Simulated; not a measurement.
# GdN (rocksalt): a single-point run

The task is a single-point run on GdN (rocksalt). The structure is shown as the input types it.

Method: DFT PBE, scalar-relativistic, plane waves, PAW.

3 further runs of the same task are left out: 1 that didn't finish, 2 set aside as unsound or not needed.

**Experimental background.**

SQUID magnetometry shows ferromagnetic order in an epitaxial (111) film on AlN-buffered Si(111), with a Curie temperature of about 65 K from the onset of hysteresis and the inverse susceptibility [1]. The saturation moment at 10 K is 7.5 ± 0.5 μB per Gd³⁺, in agreement with the 7 μB of a half-filled 4f shell [1]. Undoped and Mg-doped films are both ferromagnetic at low temperature [3].

Resistivity peaks at a Curie temperature of 66 K in a 200 nm film with crystallites of about 8 nm [2]. In a junction with a 3 nm GdN barrier between NbN and TiN, spin filtering lowers the resistance only below 33 K [4]; this onset is not a reliable measure of the bulk Curie temperature.

Optical transmission of the same nanocrystalline film gives a direct gap of 1.31 ± 0.03 eV at room temperature and 0.90 ± 0.03 eV at 6 K, both from extrapolated absorption edges [2]. The lower value is the majority-spin gap of the ferromagnet and is the one to set beside a ferromagnetic calculation; the higher one belongs to disordered spins.

Electron diffraction (RHEED) during growth on AlN/Si(111) gives an in-plane hexagonal parameter of 3.52 Å for the relaxed layer, equal to a/√2 and matching the bulk [1]. X-ray diffraction on a 95 nm sputtered film on AlN-buffered c-sapphire gives a (200) spacing of 0.249 nm, against 0.250 nm in bulk; the film is uniaxially distorted, being stretched along [111] [5].

Ferromagnetic resonance on that distorted film at 4.2 K yields a uniaxial anisotropy constant of 1.07 × 10⁷ erg/cm³ and a cubic K₁ of 3.88 × 10⁵ erg/cm³ [5]. The uniaxial term vanishes by symmetry in an ideal cubic crystal.

Sources

[1] "Epitaxial integration of the intrinsic ferromagnetic semiconductor GdN with silicon technology" (2010, arXiv:1004.5428)
[2] "Ferromagnetic redshift of the optical gap in GdN" (2007, arXiv:0705.2912)
[3] "Highly resistive epitaxial Mg-doped GdN thin films" (2014, arXiv:1410.8228)
[4] "Spectroscopic evidence of odd frequency superconducting order" (2017, doi:10.1038/srep40604)
[5] "Microscopic properties of degradation-free capped GdN thin films studied by Electron Spin Resonance" (2015, arXiv:1501.07672)

This is context; the session makes no direct comparison.

**1. The structure to begin with**

The structure is cubic, space group Fm-3m (No. 225). Conventional cell: a = 4.986 Å, b = 4.986 Å, c = 4.986 Å, α = 90.00°, β = 90.00°, γ = 90.00°. Gd (site symmetry m-3m) is surrounded by 6 N at 2.49 Å. N (site symmetry m-3m) has 6 Gd at 2.49 Å as nearest neighbours.

Structure file:

```
Gd N
1.0
     0.00000    2.49280    2.49280
     2.49280    0.00000    2.49280
     2.49280    2.49280    0.00000
Gd N
1 1
Direct
  0.50000 0.50000 0.50000
  0.00000 0.00000 0.00000
```

**2. Input and run**

The input, input.yaml:

```yaml
crystal:
  lattice:
    - [0.0, 2.4927984072, 2.4927984072]
    - [2.4927984072, 0.0, 2.4927984072]
    - [2.4927984072, 2.4927984072, 0.0]
  atoms:
    - { symbol: Gd, position: [0.5, 0.5, 0.5], spin: 7.0 }
    - { symbol: "N", position: [0.0, 0.0, 0.0] }
basis:
  ecutwfc: 420
  ecutrho_ratio: 4
kpoints:
  mp_grid: { grid: [12, 12, 12] }
hamiltonian:
  xc: pbe
scf:
  occupations: { method: gaussian, width: 1.0 }
  max_iter: 75
output:
  forces: true
  stress: true
magnetization:
  spin_polarized: true
```

Launch:

```bash
$ dft run input.yaml --threads 2 --pin off --max-ram 3072MiB --backend cpu --events-out ev --progress --plain --runs-dir out
```

What happens when this is run?

The run converged and reported no error. That alone doesn't make the input a sound one.

Look at the input: scf.occupations.width is 1.0. Occupations are smeared over electronvolts, wider than many features of the bands.

The test: set scf.occupations.width to 0.05.

One of the runs behind this, the PBE single point (2 atoms in its input), needed 8.9 s of wall time on 2 threads of Intel Xeon Platinum 8259CL (Skylake/Cascade Lake), with a peak memory of 0.47 GiB. The host was shared, so the time is rough. The program was a development build.
